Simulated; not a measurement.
# NbSi7O16: frames of a relaxation, Nb_Si, charge +0, atoms relaxed at the host's cell

All numbers are calculated (PBE, collinear spin, no spin-orbit coupling; PAW set soft_2, 420 eV, k-mesh 2×2×2 shifted by half a step), not measured.

Positions in Å and forces in eV/Å; free energies count from the last frame.

```
24
Lattice="-5.026 5.026 0.000 5.026 5.026 0.000 0.000 0.000 -7.372" Properties=species:S:1:pos:R:3:forces:R:3 pbc="T T T" step=1 dE=7.479eV
Nb   -2.513    2.513   -3.686    0.000    0.000    0.000
Si   -5.026    5.026    0.000    0.000    0.000    0.062
Si   -2.513    7.539   -3.686    0.000    0.000    0.000
Si    0.000    5.026    0.000    0.000    0.000   -0.062
Si   -2.513    5.026   -1.843   -0.242    1.777    1.199
Si    0.000    2.513   -5.529    1.777    0.242   -1.199
Si    2.513    5.026   -1.843    0.242   -1.777    1.199
Si    0.000    7.539   -5.529   -1.777   -0.242   -1.199
O    -2.048    3.770   -2.764    4.041   10.139    7.459
O     0.465    1.257   -6.450   -0.049    0.051    0.094
O     2.978    3.770   -2.764    0.054    0.307    0.032
O     0.465    6.283   -6.450    0.259    0.250    0.236
O    -1.257    5.491   -0.921   -0.051   -0.049   -0.094
O     1.257    2.978   -4.607   -0.307    0.054   -0.032
O     3.770    5.491   -0.921   -0.250    0.259   -0.236
O     1.257    8.004   -4.607  -10.139    4.041   -7.459
O    -3.770    4.561   -0.921    0.250   -0.259   -0.236
O    -1.257    2.048   -4.607   10.139   -4.041   -7.459
O     1.257    4.561   -0.921    0.051    0.049   -0.094
O    -1.257    7.075   -4.607    0.307   -0.054   -0.032
O    -2.978    6.283   -2.764   -0.054   -0.307    0.032
O    -0.465    3.770   -6.450   -0.259   -0.250    0.236
O     2.048    6.283   -2.764   -4.041  -10.139    7.459
O    -0.465    8.796   -6.450    0.049   -0.051    0.094
```

```
24
Lattice="-5.026 5.026 0.000 5.026 5.026 0.000 0.000 0.000 -7.372" Properties=species:S:1:pos:R:3:forces:R:3 pbc="T T T" step=3 dE=0.431eV
Nb   -2.513    2.513   -3.686    0.000    0.000    0.000
Si   -5.026    5.026   -0.057    0.000    0.000    0.319
Si   -2.513    7.539   -3.686    0.000    0.000    0.000
Si    0.000    5.026    0.057    0.000    0.000   -0.319
Si   -2.476    5.152   -1.740   -0.093   -0.269   -0.220
Si    0.126    2.476   -5.632   -0.269    0.093    0.220
Si    2.476    4.901   -1.740    0.093    0.269   -0.220
Si   -0.126    7.577   -5.632    0.269   -0.093    0.220
O    -1.889    3.934   -2.603    0.553   -0.278    0.024
O     0.573    1.239   -6.559    0.456    0.123   -0.283
O     2.986    3.724   -2.725    0.193   -0.039    0.071
O     0.461    6.304   -6.446    0.252   -0.075    0.148
O    -1.239    5.599   -0.813   -0.123    0.456    0.283
O     1.303    2.986   -4.647    0.039    0.193   -0.071
O     3.748    5.488   -0.925    0.075    0.252   -0.148
O     1.093    8.163   -4.769    0.278    0.553   -0.024
O    -3.748    4.565   -0.925   -0.075   -0.252   -0.148
O    -1.093    1.889   -4.769   -0.278   -0.553   -0.024
O     1.239    4.453   -0.813    0.123   -0.456    0.283
O    -1.303    7.067   -4.647   -0.039   -0.193   -0.071
O    -2.986    6.329   -2.725   -0.193    0.039    0.071
O    -0.461    3.748   -6.446   -0.252    0.075    0.148
O     1.889    6.119   -2.603   -0.553    0.278    0.024
O    -0.573    8.814   -6.559   -0.456   -0.123   -0.283
```

```
24
Lattice="-5.026 5.026 0.000 5.026 5.026 0.000 0.000 0.000 -7.372" Properties=species:S:1:pos:R:3:forces:R:3 pbc="T T T" step=7 dE=0.000eV
Nb   -2.513    2.513   -3.686    0.000    0.000    0.000
Si   -5.026    5.026   -0.198    0.000    0.000   -0.004
Si   -2.513    7.539   -3.686    0.000    0.000    0.000
Si    0.000    5.026    0.198    0.000    0.000    0.004
Si   -2.365    5.058   -1.739   -0.001    0.002   -0.011
Si    0.032    2.365   -5.632    0.002    0.001    0.011
Si    2.365    4.995   -1.739    0.001   -0.002   -0.011
Si   -0.032    7.687   -5.632   -0.002   -0.001    0.011
O    -1.682    3.801   -2.523    0.001    0.003    0.006
O     0.560    1.271   -6.714   -0.005   -0.009   -0.002
O     2.781    3.805   -2.753   -0.003    0.007    0.004
O     0.515    6.294   -6.290    0.000    0.001   -0.006
O    -1.271    5.586   -0.658    0.009   -0.005    0.002
O     1.221    2.781   -4.618   -0.007   -0.003   -0.004
O     3.759    5.541   -1.082   -0.001    0.000    0.006
O     1.225    8.371   -4.849   -0.003    0.001   -0.006
O    -3.759    4.511   -1.082    0.001    0.000    0.006
O    -1.225    1.682   -4.849    0.003   -0.001   -0.006
O     1.271    4.466   -0.658   -0.009    0.005    0.002
O    -1.221    7.272   -4.618    0.007    0.003   -0.004
O    -2.781    6.248   -2.753    0.003   -0.007    0.004
O    -0.515    3.759   -6.290    0.000   -0.001   -0.006
O     1.682    6.252   -2.523   -0.001   -0.003    0.006
O    -0.560    8.781   -6.714    0.005    0.009   -0.002
```

Run times: 5 timed runs behind this needed 0.98 to 25 s of wall time each (median 6.4 s), on 8 threads of Arm Neoverse V2. Of these: PBE single point (24 atoms), 0.98 s; PBE cell relaxation (6 atoms), 6.4 s; PBE relaxation (24 atoms), 12 s; PBE phonon run, 25 s. Launch command: `dft run input.yaml --threads 8 --pin off --max-ram 16384MiB --backend cpu --events-out ev --progress --plain --runs-dir out`. Each time covers all that its run computed. The machines were shared with other jobs. The program was a development build.
